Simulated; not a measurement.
The system is NbRu.

```
CELL_PARAMETERS angstrom
3.00000 0.00000 0.00000
0.00000 3.00000 0.00000
0.00000 0.00000 3.38000
ATOMIC_POSITIONS crystal
Ru 0.50000 0.50000 0.50000
Nb 0.00000 0.00000 0.00000
```

| Property | Result |
| --- | --- |
| Program | unnamed code |
| Task | relaxation of cell and atoms |
| Functional | r2SCAN |
| Potentials or basis | built-in PAW |
| Cutoff | 500 eV (not typed: the program's choice for these potentials) |
| k mesh | 9 × 9 × 8 |
| Occupations | fermi-dirac, width 0.05 eV |
| Spin | no spin polarisation |

At the start: volume 15.21 Å³/atom.

**Question.** How do energy, volume and symmetry change on relaxing?

**Answer.** It ends after 5 steps and the volume is 15.78 Å³/atom (+3.7 %); space group P4/mmm (No. 123, to 0.05 Å).

The path:
| step | energy change (eV) | largest force (eV/Å) | volume (Å³) |
| --- | --- | --- | --- |
| 1 | 0.0000 | 0.0000 | 30.42 |
| 2 | -0.0371 | 0.0000 | 31.68 |
| 3 | -0.0379 | 0.0000 | 31.56 |
| 4 | -0.0379 | 0.0000 | 31.55 |
| 5 | -0.0387 | 0.0000 | 31.55 |

Final structure:
```yaml
crystal:
  lattice:
    - [3.05700, 0.00000, 0.00000]
    - [0.00000, 3.05700, 0.00000]
    - [0.00000, 0.00000, 3.37613]
  atoms:
    - { symbol: Ru, position: [0.50000, 0.50000, 0.50000] }
    - { symbol: Nb, position: [0.00000, 0.00000, 0.00000] }
```

Caveat: the plane-wave basis is chosen anew once the cell has moved, so the energies of steps on either side of that aren't comparable; the PAW data sets come from PBE, with cores solved anew for the run's functional, which leaves a small shift of forces and pressure.

The r2SCAN cell relaxation behind this (2 atoms in its input) took 11 s of wall time on 2 threads of Intel Xeon 6975P-C (Granite Rapids), with a peak memory of 0.49 GiB. Command: `dft run input.yaml --threads 2 --pin off --max-ram 5632MiB --backend cpu --events-out ev --progress --plain --runs-dir out`. The host was shared with other jobs. The program was a development build.
